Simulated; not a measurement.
# AuSb2 (Sb2Au-type): zero-pressure volume and bulk modulus with revPBE + D3(BJ)

Aim: take the cell of AuSb2 (Sb2Au-type) to zero pressure with revPBE + D3(BJ), then fit an equation of state.

Program: an electronic-structure code. Level of theory: DFT revPBE + D3(BJ), scalar-relativistic, plane waves, PAW. These are calculated values, not measurements.

2 further runs of the same task are left out: 2 for a known fault of the program. Runs told in other sessions of the task aren't counted.

**1. The structure to begin with**

The structure is cubic, space group Fm-3m (No. 225). The conventional cell has a = 6.656 Å, b = 6.656 Å, c = 6.656 Å, α = 90.00°, β = 90.00°, γ = 90.00°. Sb (site symmetry -43m) has 4 Au at 2.88 Å in its first shell of neighbours. Around Au (site symmetry m-3m) lie 8 Sb at 2.88 Å.

As a file:

```xyz
3
Lattice="0.0000 3.3280 3.3280 3.3280 0.0000 3.3280 3.3280 3.3280 0.0000" Properties=species:S:1:pos:R:3 pbc="T T T"
Sb    1.6640    1.6640    1.6640
Sb    4.9920    4.9920    4.9920
Au    0.0000    0.0000    0.0000
```

An earlier run on this cell at PBE gave 9.40 GPa at 24.573 Å³/atom (6×6×6 mesh), a metal on this mesh. The cell is compressed at this level.

**2. At the given cell**

input.yaml

```yaml
crystal:
  lattice:
    - [0.0, 3.3280001941, 3.3280001941]
    - [3.3280001941, 0.0, 3.3280001941]
    - [3.3280001941, 3.3280001941, 0.0]
  atoms:
    - { symbol: Sb, position: [0.25, 0.25, 0.25] }
    - { symbol: Sb, position: [0.75, 0.75, 0.75] }
    - { symbol: Au, position: [0.0, 0.0, 0.0] }
basis:
  ecutwfc: 420
  ecutrho_ratio: 4
kpoints:
  mp_grid: { grid: [6, 6, 6] }
hamiltonian:
  xc: revpbe
  dispersion: d3bj
scf:
  occupations: { method: gaussian, width: 0.05 }
output:
  forces: true
  stress: true
  eigenvalues: true
```

The run is started by

```sh
$ dft run input.yaml --threads 4 --pin off --max-ram 8192MiB --backend cpu --events-out ev --progress --plain --runs-dir out
```

Further steps of the session: A step to a new volume; A step to a new volume; Volume × 0.98 of the new zero; Volume × 1.02 of the new zero; Volume × 0.96 of the new zero; Volume × 1.04 of the new zero.

What does the calculation give? Wanted: V0; B0; gap on the mesh; dispersion energy.

The runs gave:

| quantity | value |
| --- | --- |
| V0 | 25.602 Å³/atom |
| B0 | 84 GPa |
| gap on the mesh | none (metal) |
| dispersion energy | -958 meV/atom |
| time in all | 6.2 s |

revPBE + D3(BJ) puts the minimum at 25.60 Å³/atom, +4.2 % from the cell given, which stood at 9.4 GPa under PBE, with a bulk modulus of 84 GPa. The PAW datasets were made for PBE. Spin–orbit coupling is left out, though the cell holds Au; in elements this heavy it can shift levels and gaps by tenths of an eV.

Timing: 8 of the runs behind this (inputs of 3 atoms) needed 0.79 to 1 s of wall time each (median 0.86 s), on 4 threads of Arm Neoverse V1. Among them: PBE single point, 0.79 s. The hosts were shared, and the program was a development build.
